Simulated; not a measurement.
TiPbO$_{3}$ single point

input.yaml

```yaml
crystal:
  lattice:
    - [3.94763109, 0.0, 0.0]
    - [0.0, 7.89526219, 0.0]
    - [0.0, 0.0, 4.08250021]
  atoms:
    - { symbol: Pb, position: [0.0, 0.0, 0.0] }
    - { symbol: Pb, position: [0.0, 0.5, 0.0] }
    - { symbol: Ti, position: [0.5, 0.25, 0.5284] }
    - { symbol: Ti, position: [0.5, 0.75, 0.5284] }
    - { symbol: O, position: [0.5, 0.25, 0.084] }
    - { symbol: O, position: [0.5, 0.75, 0.084] }
    - { symbol: O, position: [0.5, 0.0, 0.582] }
    - { symbol: O, position: [0.5, 0.5, 0.582] }
    - { symbol: O, position: [0.0, 0.25, 0.582] }
    - { symbol: O, position: [0.0, 0.75, 0.582] }
kpoints:
  mp_grid: { grid: [5, 3, 5], shift: [0, 0, 0] }
  band_path:
    path:
      - [0.0, 0.0, 0.0]
      - [0.0, 1.0, 0.0]
      - [0.5, 1.0, 0.0]
      - [0.0, 0.0, 0.0]
      - [0.0, 0.0, 0.5]
      - [0.0, 1.0, 0.5]
      - [0.5, 1.0, 0.5]
      - [0.0, 0.0, 0.5]
      - [0.0, 1.0, 0.0]
      - [0.0, 1.0, 0.5]
      - [0.5, 1.0, 0.0]
    npoints: 7
magnetization:
  spin_polarized: true
scf:
  occupations: { method: fermi_dirac }
  lower_state_search: "off"
  max_iter: 200
hamiltonian:
  pseudopotentials: { kind: paw }
  xc: pbe
  hubbard:
    projectors: all-electron-ortho-atomic
    sites:
      - { species: Ti, l: d, u_eff: 3.04 }
      - { species: O, l: p, u_eff: 5.97 }
basis:
  ecutwfc: 420
  fft_grid_basis: typed
output:
  forces: true
  stress: true
  eigenvalues: true
  bader: true
  populations: true
  elf: true
  write_potential: true
  volumetric_format: npy
  dos:
    e_range: [-12, 8]
    de: 0.05
    projected: { site_lists: { O: [O], Pb: [Pb], Ti: [Ti] } }
checkpoint:
  read: saved_state
```

Launched with:

```sh
dft run input.yaml --threads 2 --pin off --max-ram 5120MiB --backend cpu --events-out ev --progress --plain --runs-dir out
```

The saved state is an earlier solution for the same cell, perhaps on another mesh. The state carries no moments; the state need not be the lowest.

Parts of the output:

```
Pb: projections on atomic orbitals take those of the free atom [Xe 4f14] 5d10 6s2 6p2, of charge +0.00 (hamiltonian.pseudopotentials.projection_atoms); the dataset's partial waves leave at most 2.1e-5 of an orbital's norm unspanned inside its sphere
Ti: projections on atomic orbitals take those of the free atom [Ne] 3s2 3p6 3d2 4s2, of charge +0.00 (hamiltonian.pseudopotentials.projection_atoms); the dataset's partial waves leave at most 4.1e-7 of an orbital's norm unspanned inside its sphere
O: projections on atomic orbitals take those of the free atom [He] 2s2 2p4, of charge +0.00 (hamiltonian.pseudopotentials.projection_atoms); the dataset's partial waves leave at most 1.9e-8 of an orbital's norm unspanned inside its sphere
band count auto-derived: 56 (N_el = 88.0; filled up to band 44; 54 by the electrons, moments and atoms)
Pseudopotentials: kind: paw
Pseudopotential: Pb, paw, valence charge 14, recommended cutoff 420 eV (normal), Pb.paw
Pseudopotential: Ti, paw, valence charge 12, recommended cutoff 420 eV (normal), Ti.paw
Pseudopotential: O, paw, valence charge 6, recommended cutoff 420 eV (normal), O.paw
Functional definition: PBE
  exchange = pbe_x(kappa = kappa, mu = beta*pi^2/3)
  correlation = pbe_c(beta = beta)
Crystal: 10 atoms, lattice volume = 127.242 Å³
Basis set: ecut = 420 eV, 2483 PW (Γ), exchange–correlation on 54×108×60 points (8 copies of the dense FFT grid, shifted against one another)
Bands: 56, of which v1, the nominal top of the filled ones, is band 44 counted from 1 (43 counted from 0)
Symmetry: 8 space group operations
Space group: P4mm (ITA 99), of the structure as read, at distance tolerance 5.0e-5 Å
k-points: 18 of 75 (time reversal used)
Initial density: read from a saved state, or passed on in memory by an earlier SCF of this step, an earlier step, the calling program or the single point that the run made first
Functional: x = pbe(κ = 0.804, μ = 0.2195), c = pbe(β = 0.0667)
Magnetization: 0.0000 μB (44.0000 up, 44.0000 down)
Absolute magnetization: 0.0000 μB (∫|ρ↑−ρ↓|)
Spin contamination: 0.0000 ħ² per cell (⟨S²⟩ above its minimum at these occupations)
Per-site moments (μB) at R_I (Å): [(0.0, 1.0763), (0.0, 1.0763), (0.0, 0.7484), (0.0, 0.7484), (0.0, 0.7484), (0.0, 0.7484), (0.0, 0.8192), (0.0, 0.8192), (0.0, 0.8192), (0.0, 0.8192)]
Free energy (F): -32204.9538 eV
Harris-Foulkes:  -32204.9538 eV  (|F-HF|=1.63e-8)
Internal energy: -32204.9538 eV  (E = F + TS)
E sigma→0 (E₀):  -32204.9538 eV
Entropy (-TS):    0.0000 eV (-0.000 meV/atom)
Fermi energy:    10.4753 eV
--- Per-component energies (eV) ---
  E_band       = -421.0628
  E_kinetic    = 2173.3351
  E_local      = -5318.8007  (includes V_loc(G=0)·N_el)
  E_nonlocal   = 989.3256
  E_hartree    = 2038.3123
  E_xc         = -1086.6408
  E_vxc        = -1082.6597  (∫ρ·V_xc dr)
  E_hubbard    = 18.5012  (on-site DFT+U / exact-exchange correction)
  E_vhub       = -60.0974  (the Hubbard potential's part of the band-sum identity)
  E_paw        = -23839.4473  (= ΣΔE_a)
  E_vpaw       = -1198.8109  (= ΣTr[D̂ρ^β])
  E_aug_tail   = 0.0154  (compensation charges beyond the density's cutoff)
  E_ewald      = -7179.5547
  E_smearing   =  0.0000  (= −TS)
--- Forces (eV/Å), atoms counted from 1 ---
  atom   1  Pb     0.0000     0.0000    -0.1650
  atom   2  Pb     0.0000     0.0000    -0.1650
  atom   3  Ti     0.0000     0.0000     0.3393
  atom   4  Ti     0.0000     0.0000     0.3393
  atom   5  O      0.0000     0.0000    -0.5537
  atom   6  O      0.0000     0.0000    -0.5537
  atom   7  O      0.0000     0.0000     0.1893
  atom   8  O      0.0000     0.0000     0.1893
  atom   9  O      0.0000     0.0000     0.1901
  atom  10  O      0.0000     0.0000     0.1901
--- Stress (GPa, compression-positive) ---
        0.9745       0.0000       0.0000
        0.0000       0.9797       0.0000
        0.0000       0.0000       2.5911
  P = ⅓ Tr σ = 1.5151 GPa (15.151 kbar)
--- Bader charges: 10 sites ---
  site symbol  charge [e]  shift [e]    m [muB]
     0     Pb      1.5292     0.0000     0.0000
     1     Pb      1.5292     0.0000     0.0000
     2     Ti      2.5197     0.0046     0.0000
     3     Ti      2.5197     0.0046     0.0000
     4      O     -1.3215     0.0024     0.0000
     5      O     -1.3215     0.0024     0.0000
     6      O     -1.3637     0.0011     0.0000
     7      O     -1.3637     0.0011     0.0000
     8      O     -1.3637     0.0011     0.0000
     9      O     -1.3637     0.0011     0.0000
```

Absolute energies hang on the potentials; compare differences alone.

Origin: a database entry at a rescaled volume. Caveats: the input typed no starting moments.

Question: What did the run cost?

Answer: Run time, from a saved density: 69 s on 2 threads of Arm Neoverse V1, with other jobs on the host, peak memory 1 GiB.
